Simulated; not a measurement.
Input and command of a plane-wave DFT calculation:

```yaml
crystal:
  lattice:
    - [-7.7752448378, -1.0e-10, -6.3808424444]
    - [3.8876224188, 6.7335595502, -6.3808424444]
    - [3.887622419, -6.7335595501, -6.3808424444]
  atoms:
    - { symbol: Al, position: [0.8342623296, 0.5001748719, 0.666938685] }
    - { symbol: Al, position: [0.4993962081, 0.1673536862, 0.3327709036] }
    - { symbol: Al, position: [0.6671786736, 0.3361079492, 1.0007725247] }
    - { symbol: Al, position: [0.1673536862, 0.3327709036, 0.4993962081] }
    - { symbol: Al, position: [0.666938685, 0.8342623296, 0.5001748719] }
    - { symbol: Al, position: [0.3327709036, 0.4993962081, 0.1673536862] }
    - { symbol: Al, position: [1.0006792149, 0.1648636306, 0.8341989517] }
    - { symbol: Al, position: [0.8341989517, 1.0006792149, 0.1648636306] }
    - { symbol: Al, position: [0.5001748719, 0.666938685, 0.8342623296] }
    - { symbol: Al, position: [0.3361079492, 1.0007725247, 0.6671786736] }
    - { symbol: Al, position: [1.0007725247, 0.6671786736, 0.3361079492] }
    - { symbol: Al, position: [0.1648636306, 0.8341989517, 1.0006792149] }
    - { symbol: Al, position: [0.5020680959, 0.3326306917, 0.6661788396] }
    - { symbol: Al, position: [0.1663918876, 1.0011713631, 0.3371136857] }
    - { symbol: Al, position: [0.3371136857, 0.1663918876, 1.0011713631] }
    - { symbol: Al, position: [0.8303538114, 0.1727342615, 0.4883089786] }
    - { symbol: Al, position: [0.3326306917, 0.6661788396, 0.5020680959] }
    - { symbol: Al, position: [1.0011713631, 0.3371136857, 0.1663918876] }
    - { symbol: Al, position: [0.6668202072, 1.0004017709, 0.8334351978] }
    - { symbol: Al, position: [0.4883089786, 0.8303538114, 0.1727342615] }
    - { symbol: Al, position: [0.1727342615, 0.4883089786, 0.8303538114] }
    - { symbol: Al, position: [1.0004017709, 0.8334351978, 0.6668202072] }
    - { symbol: Al, position: [0.6661788396, 0.5020680959, 0.3326306917] }
    - { symbol: Al, position: [0.8334351978, 0.6668202072, 1.0004017709] }
    - { symbol: P, position: [0.7084271295, 0.3778448883, 0.5402871543] }
    - { symbol: P, position: [0.3729201496, 0.0424173461, 0.2105047961] }
    - { symbol: P, position: [0.5445756997, 0.2096660032, 0.8755773911] }
    - { symbol: P, position: [0.0424173461, 0.2105047961, 0.3729201496] }
    - { symbol: P, position: [0.5402871543, 0.7084271295, 0.3778448883] }
    - { symbol: P, position: [0.2105047961, 0.3729201496, 0.0424173461] }
    - { symbol: P, position: [0.8726730027, 0.047044741, 0.6977766177] }
    - { symbol: P, position: [0.6977766177, 0.8726730027, 0.047044741] }
    - { symbol: P, position: [0.3778448883, 0.5402871543, 0.7084271295] }
    - { symbol: P, position: [0.2096660032, 0.8755773911, 0.5445756997] }
    - { symbol: P, position: [0.8755773911, 0.5445756997, 0.2096660032] }
    - { symbol: P, position: [0.047044741, 0.6977766177, 0.8726730027] }
    - { symbol: P, position: [0.3760052799, 0.2088186375, 0.541482516] }
    - { symbol: P, position: [0.0432976319, 0.8749436847, 0.2140001627] }
    - { symbol: P, position: [0.2140001627, 0.0432976319, 0.8749436847] }
    - { symbol: P, position: [0.7063156085, 0.0415307601, 0.3721326345] }
    - { symbol: P, position: [0.2088186375, 0.541482516, 0.3760052799] }
    - { symbol: P, position: [0.8749436847, 0.2140001627, 0.0432976319] }
    - { symbol: P, position: [0.543045181, 0.8746154804, 0.7088223041] }
    - { symbol: P, position: [0.3721326345, 0.7063156085, 0.0415307601] }
    - { symbol: P, position: [0.0415307601, 0.3721326345, 0.7063156085] }
    - { symbol: P, position: [0.8746154804, 0.7088223041, 0.543045181] }
    - { symbol: P, position: [0.541482516, 0.3760052799, 0.2088186375] }
    - { symbol: P, position: [0.7088223041, 0.543045181, 0.8746154804] }
    - { symbol: P, position: [0.9334449698, 0.9334449698, 0.9334449698] }
  host:
    lattice:
      - [3.8876224189, 0.0, 0.0]
      - [-1.9438112095, 3.3667797751, 0.0]
      - [0.0, 0.0, 6.3808424444]
    atoms:
      - { symbol: Al, position: [0.3333333333, 0.6666666667, 4.68392e-05] }
      - { symbol: Al, position: [0.6666666667, 0.3333333333, 0.5000468392] }
      - { symbol: P, position: [0.3333333333, 0.6666666667, 0.3749531608] }
      - { symbol: P, position: [0.6666666667, 0.3333333333, 0.8749531608] }
total_charge: 1
basis:
  ecutwfc: 420
  xc_grid: 2
kpoints:
  mp_grid: { grid: [2, 2, 2], shift: [0.5, 0.5, 0.5] }
hamiltonian:
  xc: pbe
scf:
  occupations: { method: gaussian, width: 0.01 }
output:
  forces: true
  stress: false
  eigenvalues: true
  charged_corrections:
    defect_position: [0.94047619, 0.94047619, 0.94047619]
    epsilon: [[10.2174, 0.0, 0.0], [0.0, 10.2174, 0.0], [0.0, 0.0, 10.9919]]
  write_density: true
  write_potential: true
  elf: true
  volumetric_format: npy
relax:
  adjacent_minimum: "off"
  f_tol: 0.025
  max_steps: 45
```

```bash
dft run input.yaml --threads 4 --pin off --max-ram 6144MiB --backend cpu --events-out ev --progress --plain --runs-dir out
```

Processor: Arm Neoverse V2, 4 threads, on a host shared with other jobs.

Question: How long does it run, and how much memory does it take?

Answer: About 2.3 min on 4 threads of Arm Neoverse V2, on a shared host, peak memory 1.7 GiB. It solves 147 bands at 2 k points (the mesh reduced by the symmetry that the task leaves, which can be less than the crystal's) with about 19545 plane waves, in 43 SCF iterations over 9 ionic steps.
